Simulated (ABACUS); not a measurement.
Crystal: InP.

```
CELL_PARAMETERS angstrom
4.16811 0.00000 0.00000
-2.08406 3.60969 0.00000
0.00000 0.00000 6.83999
ATOMIC_POSITIONS crystal
In 0.33333 0.66667 0.00020
In 0.66667 0.33333 0.50020
P 0.33333 0.66667 0.37480
P 0.66667 0.33333 0.87480
```

Measurements of this composition are mostly on another form, of space group No. 216.

| Property | Result |
| --- | --- |
| Program | ABACUS 3.10.1 |
| Task | single point |
| Functional | PBE |
| Potentials or basis | PseudoDojo NC SR 0.4.1 PBE standard |
| Cutoff | 966 eV |
| Density cutoff | 3864 eV |
| Basis | plane waves |
| k mesh | 7 × 7 × 4 |
| Occupations | fermi-dirac, width 0.05 eV |
| Spin | no spin polarisation |

On this cell: pressure 1.8 GPa; largest force 0.003 eV/Å; band gap on the k mesh 0.65 eV, direct.

The same run follows on a disturbed copy (atoms moved at random, drawn with an rms of 0.05 Å):

```
In P
1.0
     4.16811    0.00000    0.00000
    -2.08406    3.60969    0.00000
     0.00000    0.00000    6.83999
In P
2 2
Direct
  0.32242 0.66394 0.01045
  0.66149 0.32268 0.50119
  0.34331 0.66475 0.37255
  0.67453 0.34540 0.87668
```

Q: What changes?

A: The energy moves by +15.4 meV/atom; pressure 2.0 GPa; largest force 0.931 eV/Å; band gap on the k mesh 0.55 eV, direct.

Forces on the atoms (eV/Å):
```
In   0.377  0.371 -0.766
In   0.318  0.245  0.118
P   -0.324 -0.210  0.616
P   -0.371 -0.406  0.033
```

Stress tensor (GPa, compression positive):
```
 1.63 -0.03  0.79
-0.03  1.08  0.62
 0.79  0.62  3.18
```

Caveats: there are fewer bands than atomic start orbitals, so a level may be missed at k points of high symmetry; spin-orbit coupling is left out, which moves the levels of the heavy elements.

Run times: of two timed runs behind this (PBE single point; inputs of 4 atoms), the shorter took 17 s of wall time and the longer 87 s, on 4 MPI ranks of Intel Xeon Platinum 8488C (Sapphire Rapids). Launch command: `OMP_NUM_THREADS=1 mpirun -np 4 abacus > log`. The hosts were shared, so the times are rough.
